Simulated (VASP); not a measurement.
B2W under changes of volume

One of the cells (8.778 Å³/atom); the others are scaled copies at fixed shape and fractional positions:

```
CELL_PARAMETERS angstrom
3.00616 0.00000 0.00000
-1.50308 2.60341 0.00000
0.00000 0.00000 3.36484
ATOMIC_POSITIONS crystal
W 0.00000 0.00000 0.00000
B 0.66667 0.33333 0.50000
B 0.33333 0.66667 0.50000
```

```yaml
Program: VASP 6.6.1
Functional: r2SCAN
Potentials_or_basis: VASP PAW PBE potentials, release 64 (W_sv, B)
Cutoff: 520 eV
k_mesh: 8 × 8 × 8
Occupations: fermi-dirac, width 0.05 eV
Spin: no spin polarisation
```

| volume (Å³/atom) | energy over the lowest point (meV/atom) | pressure (GPa) |
| --- | --- | --- |
| 8.427 | ? | ? |
| 8.603 | 3.97 | 7.1 |
| 8.778 | 0.00 | 0.0 |
| 8.954 | 3.44 | -6.4 |
| 9.129 | 13.57 | -12.2 |

What does the run at 8.427 Å³/atom give?

Energy over the lowest point 16.15 meV/atom; pressure 15.0 GPa.

Worked out: A Birch-Murnaghan fit of order 2 (a polynomial in V^(-2/3)) to the other rows has its minimum at 8.78 Å³/atom with B0 = V·E''(V) = 338 GPa at fixed shape and positions, which overstates the stiffness. It gives 16.20 meV/atom at 8.427 Å³/atom, against the run's 16.15, and -dE/dV = 15.1 GPa, against 15.0.

Energies are extrapolated to zero smearing.

Caveats: the PAW data sets were made with another functional, which shifts forces and pressure a little.

Timing: 5 timed runs behind this (r2SCAN equation of state; inputs of 3 atoms) took 36 to 48 s of wall time each (median 38 s), on one MPI rank of Intel Xeon 6975P-C (Granite Rapids). Launch command: `mpirun -np 1 vasp_std > vasp.out`. The hosts were shared, so the times are rough.
